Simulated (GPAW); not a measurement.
# MnNi3 (Pm-3m) in GPAW: a series of runs

One crystal, MnNi3, is run at these levels: PBEsol; tasks: relaxation of cell and atoms.

Program: GPAW 26.7.0. These are calculated values, not measurements. Logs are shortened: lines on timing, memory, paths and dates and some standing lists are left out, and cuts for length are marked. The log counts tension as positive stress, the text compression.

### Step 1. Starting point

The structure is cubic, space group Pm-3m (No. 221). The conventional cell has a = 3.593 Å, b = 3.593 Å, c = 3.593 Å, α = 90.00°, β = 90.00°, γ = 90.00°. Ni (site symmetry 4/mmm) is surrounded by 8 Ni at 2.54 Å and 4 Mn at 2.54 Å. Mn (site symmetry m-3m) has 12 Ni at 2.54 Å as nearest neighbours.

### Step 2. Relaxation of cell and atoms, PBEsol, collinear spin, ferromagnetic start, target pressure 5 GPa, at which the enthalpy is minimised

Input file run.py:

```python
from ase import Atoms
from ase.filters import FrechetCellFilter
from ase.io import write
from ase.optimize import BFGS
from ase.units import GPa
from gpaw import GPAW, PW, setup_paths

setup_paths.insert(0, '.')

atoms = Atoms(['Ni', 'Ni', 'Ni', 'Mn'],
              cell=[[3.593, 0.0, 0.0],
                    [0.0, 3.593, 0.0],
                    [0.0, 0.0, 3.593]],
              scaled_positions=[[0.5, 0.5, 0.0],
                                [0.5, 0.0, 0.5],
                                [0.0, 0.5, 0.5],
                                [0.0, 0.0, 0.0]],
              pbc=True)
atoms.set_initial_magnetic_moments([1.0, 1.0, 1.0, 4.0])

calc = GPAW(mode=PW(600),
            xc='PBEsol',
            kpts={'size': (6, 6, 6), 'gamma': True},
            occupations={'name': 'fermi-dirac', 'width': 0.05},
            nbands=54,
            convergence={'density': 1e-05, 'forces': 0.0001},
            maxiter=150,
            txt='gpaw.txt')
atoms.calc = calc
opt = BFGS(FrechetCellFilter(atoms, scalar_pressure=5 * GPa), trajectory='relax.traj', logfile='-')
done = opt.run(fmax=0.02, steps=60)
calc.write('gs.gpw')
write('result.traj', atoms)
print('Converged:', done)
print('Cell:', atoms.cell.cellpar().round(4))
print('Volume:', round(atoms.get_volume(), 4))
print(atoms.get_scaled_positions().round(5))
```

Potentials or basis: PAW data sets generated in the run's folder for this functional, pw.

The run is started by

```
$ gpaw-setup -f PBEsol Mn Ni
$ OMP_NUM_THREADS=1 python run.py
```

gpaw.txt:

```text
__  _  _
 | _ |_)|_||  |
 |__||  | ||/\| - 26.7.0

Input parameters:
  mode=PW(ecut=600.0),
  convergence={'density': 1e-05, 'forces': 0.0001},
  kpts=MonkhorstPack(size=(6, 6, 6), gamma=True),
  maxiter=150,
  nbands=54,
  occupations=Occupations(name='fermi-dirac', width=0.05),
  xc=XC(name='PBEsol')

Diagonalizing LCAO Hamiltonian
Converting LCAO to pw mode
   .--------.
  /|        |
 * |        |
 |Ni        |
 | .-Ni-----.
 |/    Ni  /
 Mn-------*

Atoms  # Å, Bohr magnetons
|   | symbol |        x |        y |        z |    initial magnetic moments |
|---|--------|----------|----------|----------|-----------------------------|
| 0 |     Ni | 1.796500 | 1.796500 | 0.000000 | ( 0.0000,  0.0000,  1.0000) |
| 1 |     Ni | 1.796500 | 0.000000 | 1.796500 | ( 0.0000,  0.0000,  1.0000) |
| 2 |     Ni | 0.000000 | 1.796500 | 1.796500 | ( 0.0000,  0.0000,  1.0000) |
| 3 |     Mn | 0.000000 | 0.000000 | 0.000000 | ( 0.0000,  0.0000,  4.0000) |

Unit cell  # Å
| periodic |        x |        y |        z |  lengths |    angles |
|----------|----------|----------|----------|----------|-----------|
|      yes | 3.593000 | 0.000000 | 0.000000 | 3.593000 | 90.000000 |
|      yes | 0.000000 | 3.593000 | 0.000000 | 3.593000 | 90.000000 |
|      yes | 0.000000 | 0.000000 | 3.593000 | 3.593000 | 90.000000 |

Number of symmetries: 48
Symmetry operations  # r_c * U_cc + t_c -> r_c
|    | kind |            matrix            |
|----|------|------------------------------|
|  0 |  E   |  1, 0, 0,  0, 1, 0,  0, 0, 1 |
|  1 |  σ   |  1, 0, 0,  0, 1, 0,  0, 0,-1 |
|  2 |  σ   |  1, 0, 0,  0, 0, 1,  0, 1, 0 |
|  3 |  C4  |  1, 0, 0,  0, 0, 1,  0,-1, 0 |
|  4 |  C4  |  1, 0, 0,  0, 0,-1,  0, 1, 0 |
|  5 |  σ   |  1, 0, 0,  0, 0,-1,  0,-1, 0 |
|  6 |  σ   |  1, 0, 0,  0,-1, 0,  0, 0, 1 |
|  7 |  C2  |  1, 0, 0,  0,-1, 0,  0, 0,-1 |
|  8 |  σ   |  0, 1, 0,  1, 0, 0,  0, 0, 1 |
[... 265 lines left out ...]
        Ni
            Ni
             Ni
       Mn

Atoms  # Å, Bohr magnetons
|   | symbol |         x |         y |        z |    initial magnetic moments |
|---|--------|-----------|-----------|----------|-----------------------------|
| 0 |     Ni |  1.788926 |  1.788926 | 0.000000 | ( 0.0000,  0.0000,  0.5308) |
| 1 |     Ni |  1.788926 | -0.000000 | 1.788926 | ( 0.0000,  0.0000,  0.5308) |
| 2 |     Ni | -0.000000 |  1.788926 | 1.788926 | ( 0.0000,  0.0000,  0.5308) |
| 3 |     Mn |  0.000000 |  0.000000 | 0.000000 | ( 0.0000,  0.0000,  3.1604) |

Unit cell  # Å
| periodic |         x |         y |        z |  lengths |    angles |
|----------|-----------|-----------|----------|----------|-----------|
|      yes |  3.577853 | -0.000000 | 0.000000 | 3.577853 | 90.000000 |
|      yes | -0.000000 |  3.577853 | 0.000000 | 3.577853 | 90.000000 |
[... 303 lines left out ...]
|  1 |  σ   |  1, 0, 0,  0, 1, 0,  0, 0,-1 |
|  2 |  σ   |  1, 0, 0,  0, 0, 1,  0, 1, 0 |
|  3 |  C4  |  1, 0, 0,  0, 0, 1,  0,-1, 0 |
|  4 |  C4  |  1, 0, 0,  0, 0,-1,  0, 1, 0 |
|  5 |  σ   |  1, 0, 0,  0, 0,-1,  0,-1, 0 |
|  6 |  σ   |  1, 0, 0,  0,-1, 0,  0, 0, 1 |
|  7 |  C2  |  1, 0, 0,  0,-1, 0,  0, 0,-1 |
|  8 |  σ   |  0, 1, 0,  1, 0, 0,  0, 0, 1 |
[... 177 lines left out ...]
|iter:   1| |  -34.961098 | -0.30 |       |      |  +4.7092|
|iter:   2| |  -34.785390 | -2.37 | -1.40 |      |  +4.6990|
|iter:   3| |  -34.639591 | -2.86 | -1.50 |      |  +4.6070|
|iter:   4| |  -34.543400 | -3.52 | -1.61 |      |  +4.5883|
|iter:   5| |  -34.543434 | -4.33 | -2.12 |      |  +4.5510|
|iter:   6| |  -34.546373c| -3.74 | -2.25 |      |  +4.4690|
|iter:   7| |  -34.548650c| -4.17 | -2.58 |      |  +4.3945|
|iter:   8| |  -34.548638c| -5.05 | -2.66 |      |  +4.2888|
|iter:   9| |  -34.548556c| -6.28 | -3.32 |      |  +4.2812|
|iter:  10| |  -34.548488c| -6.28 | -3.52 |      |  +4.2720|
|iter:  11| |  -34.548464c| -7.02 | -4.00 |      |  +4.2724|
|iter:  12| |  -34.548468c| -8.10c| -3.90 |      |  +4.2718|
|iter:  13| |  -34.548479c| -7.82c| -4.22 |      |  +4.2726|
|iter:  14| |  -34.548477c| -8.91c| -4.72 |      |  +4.2726|
|iter:  15| |  -34.548477c| -8.93c| -5.71c|      |  +4.2726|
|iter:  16| |  -34.548477c|-10.52c| -6.57c|-23.80c|  +4.2726|

Converged in 16 steps
Energy contributions relative to reference atoms: (reference = -155481.079169)

Energy contributions:
  Kinetic:          23.597962
  Coulomb:         -16.066206
  Zero:              0.386703
  External:          0.000000
  Xc:              -42.445936
  Entropy:          -0.042000
  Spinorbit:         0.000000
  ----------------------------
  Free energy:     -34.569477
  Extrapolated:    -34.548477
[... 38 lines left out ...]
No gap
No difference between direct/indirect transitions

Stress tensor  # eV/Ang^3
|         x |         y |         z |
|-----------|-----------|-----------|
| -0.042517 | -0.000000 |  0.000000 |
| -0.000000 | -0.042517 |  0.000000 |
|  0.000000 |  0.000000 | -0.042517 |

Forces  # eV/Ang
|        x |        y |        z |
|----------|----------|----------|
|  0.00000 |  0.00000 | -0.00000 |  # Ni   0
| -0.00000 |  0.00000 |  0.00000 |  # Ni   1
| -0.00000 | -0.00000 |  0.00000 |  # Ni   2
|  0.00000 |  0.00000 | -0.00000 |  # Mn   3

Interpolating wave functions to new cell

        Ni
            Ni
             Ni
       Mn

Atoms  # Å, Bohr magnetons
|   | symbol |         x |         y |         z |    initial magnetic moments |
|---|--------|-----------|-----------|-----------|-----------------------------|
| 0 |     Ni |  1.745731 |  1.745731 | -0.000000 | ( 0.0000,  0.0000,  0.4580) |
| 1 |     Ni |  1.745731 | -0.000000 |  1.745731 | ( 0.0000,  0.0000,  0.4580) |
| 2 |     Ni | -0.000000 |  1.745731 |  1.745731 | ( 0.0000,  0.0000,  0.4580) |
| 3 |     Mn |  0.000000 | -0.000000 | -0.000000 | ( 0.0000,  0.0000,  2.8892) |

Unit cell  # Å
| periodic |         x |         y |         z |  lengths |    angles |
|----------|-----------|-----------|-----------|----------|-----------|
|      yes |  3.491462 | -0.000000 |  0.000000 | 3.491462 | 90.000000 |
|      yes | -0.000000 |  3.491462 | -0.000000 | 3.491462 | 90.000000 |
|      yes | -0.000000 |  0.000000 |  3.491462 | 3.491462 | 90.000000 |

Number of symmetries: 48
Symmetry operations  # r_c * U_cc + t_c -> r_c
|    | kind |            matrix            |
|----|------|------------------------------|
|  0 |  E   |  1, 0, 0,  0, 1, 0,  0, 0, 1 |
|  1 |  σ   |  1, 0, 0,  0, 1, 0,  0, 0,-1 |
|  2 |  σ   |  1, 0, 0,  0, 0, 1,  0, 1, 0 |
|  3 |  C4  |  1, 0, 0,  0, 0, 1,  0,-1, 0 |
|  4 |  C4  |  1, 0, 0,  0, 0,-1,  0, 1, 0 |
|  5 |  σ   |  1, 0, 0,  0, 0,-1,  0,-1, 0 |
|  6 |  σ   |  1, 0, 0,  0,-1, 0,  0, 0, 1 |
|  7 |  C2  |  1, 0, 0,  0,-1, 0,  0, 0,-1 |
|  8 |  σ   |  0, 1, 0,  1, 0, 0,  0, 0, 1 |
[... 244 lines left out ...]
No gap
No difference between direct/indirect transitions

Stress tensor  # eV/Ang^3
|         x |         y |         z |
|-----------|-----------|-----------|
| -0.030141 | -0.000000 |  0.000000 |
| -0.000000 | -0.030141 |  0.000000 |
|  0.000000 |  0.000000 | -0.030141 |

Forces  # eV/Ang
|        x |        y |       z |
|----------|----------|---------|
| -0.00000 | -0.00000 | 0.00000 |  # Ni   0
| -0.00000 | -0.00000 | 0.00000 |  # Ni   1
|  0.00000 |  0.00000 | 0.00000 |  # Ni   2
|  0.00000 |  0.00000 | 0.00000 |  # Mn   3

# Writing to gs.gpw (mode='')
```

It took 4.5 min on 1 thread of Arm Neoverse V2, shared host; peak memory 0.39 GiB.

What came out:

```yaml
Free_energy: -34.5827 eV
Relaxed_volume: 10.64 Å³/atom
Relaxed_cell: a = 3.491 Å, b = 3.491 Å, c = 3.491 Å, α = 90.00°, β = 90.00°, γ = 90.00°
Space_group_after_relaxing_to_0.05_Å: Pm-3m (No. 221)
Energy_change_on_relaxing_the_enthalpy_is_what_falls: -21.8 meV/atom
Ionic_steps: 4
Pressure_after_relaxing: 4.8 GPa
Band_gap_on_the_k_mesh: none (metal or under the smearing width)
Net_moment: 4.33 μB per cell
Site_moments: Ni +0.47; Mn +2.92 μB
```

The path:
```
step  energy change (eV)  largest force (eV/Å)  pressure (GPa)  volume (Å³)
   1              0.0000                0.0000          -11.34        46.38
   2             -0.0373                0.0000           -9.33        45.80
   3             -0.0739                0.0000            6.81        42.20
   4             -0.0874                0.0000            4.83        42.56
```

Final structure:
```
Ni Mn
1.0
     3.49146    0.00000    0.00000
     0.00000    3.49146    0.00000
     0.00000    0.00000    3.49146
Ni Mn
3 1
Direct
  0.50000 0.50000 0.00000
  0.50000 0.00000 0.50000
  0.00000 0.50000 0.50000
  0.00000 0.00000 0.00000
```

Caveat: each step starts from the last one's moments, so a moment once lost doesn't come back; the stock nickel data set gives pressures a few GPa off other programs; the real-space grid changes only in steps as the cell moves.

### Step 3. Relaxation of cell and atoms, PBEsol, collinear spin, ferromagnetic start, target pressure 10 GPa, at which the enthalpy is minimised

run.py, as its differences from that of step 2:

```diff
@@ -29,3 +29,3 @@
 atoms.calc = calc
-opt = BFGS(FrechetCellFilter(atoms, scalar_pressure=5 * GPa), trajectory='relax.traj', logfile='-')
+opt = BFGS(FrechetCellFilter(atoms, scalar_pressure=10 * GPa), trajectory='relax.traj', logfile='-')
 done = opt.run(fmax=0.02, steps=60)
```

Potentials or basis: PAW data sets generated in the run's folder for this functional, pw.

The run is started by

```
$ gpaw-setup -f PBEsol Mn Ni
$ OMP_NUM_THREADS=1 python run.py
```

Run time: 5.3 min. Hardware: 1 thread of Arm Neoverse V2, shared host; peak memory 0.44 GiB.

The run converged. Its results:

```yaml
Free_energy: -34.5409 eV
Relaxed_volume: 10.41 Å³/atom
Relaxed_cell: a = 3.467 Å, b = 3.467 Å, c = 3.467 Å, α = 90.00°, β = 90.00°, γ = 90.00°
Space_group_after_relaxing_to_0.05_Å: Pm-3m (No. 221)
Energy_change_on_relaxing_the_enthalpy_is_what_falls: -11.3 meV/atom
Ionic_steps: 5
Pressure_after_relaxing: 10.0 GPa
Band_gap_on_the_k_mesh: none (metal or under the smearing width)
Net_moment: 4.19 μB per cell
Site_moments: Ni +0.44; Mn +2.85 μB
```

Step by step:
```csv
step,energy change (eV),largest force (eV/Å),pressure (GPa),volume (Å³)
1,0.0000,0.0000,-11.34,46.38
2,-0.0470,0.0000,-8.69,45.62
3,-0.0090,0.0000,13.13,41.16
4,-0.0489,0.0000,9.61,41.72
5,-0.0450,0.0000,9.99,41.66
```

Final structure:
```cif
data_structure
_symmetry_space_group_name_H-M 'P 1'
_symmetry_Int_Tables_number 1
_cell_length_a 3.4665
_cell_length_b 3.4665
_cell_length_c 3.4665
_cell_angle_alpha 90.000
_cell_angle_beta 90.000
_cell_angle_gamma 90.000
_cell_volume 41.66
loop_
_atom_site_label
_atom_site_type_symbol
_atom_site_fract_x
_atom_site_fract_y
_atom_site_fract_z
_atom_site_occupancy
Ni1 Ni 0.50000 0.50000 0.00000 1
Ni2 Ni 0.50000 0.00000 0.50000 1
Ni3 Ni 0.00000 0.50000 0.50000 1
Mn1 Mn 0.00000 0.00000 0.00000 1
```

Levels at points of the mesh, in eV from the Fermi level:
Spin up:
```tsv
k point	band 29	band 30	band 31	band 32	band 33	band 34	band 35	band 36	band 37	band 38
(0.00, 0.00, 0.00)	-0.34	-0.11	-0.11	0.32	0.32	0.32	2.35	2.35	2.35	10.00
(0.50, 0.00, 0.00)	-1.33	-1.33	-1.05	-0.83	-0.64	-0.34	0.31	8.23	8.23	8.26
(0.50, 0.50, 0.00)	-1.50	-1.38	-1.31	-1.03	-1.03	1.12	1.12	1.78	1.88	11.72
(0.50, 0.50, 0.50)	-0.55	-0.52	-0.52	-0.52	-0.10	-0.10	-0.06	-0.06	-0.06	6.47
```
Spin down:
```csv
k point,band 26,band 27,band 28,band 29,band 30,band 31,band 32,band 33
"(0.00, 0.00, 0.00)",0.04,0.35,0.35,0.35,1.82,1.82,2.35,2.35
"(0.50, 0.00, 0.00)",-1.09,-1.09,-0.94,-0.40,0.35,0.54,0.54,1.31
"(0.50, 0.50, 0.00)",-1.34,-1.33,-1.33,-0.96,-0.74,0.95,0.95,1.41
"(0.50, 0.50, 0.50)",-0.71,-0.31,-0.31,-0.31,0.10,0.10,0.10,1.51
```

Caveat: each step starts from the last one's moments, so a moment once lost doesn't come back; the stock nickel data set gives pressures a few GPa off other programs; the real-space grid changes only in steps as the cell moves.
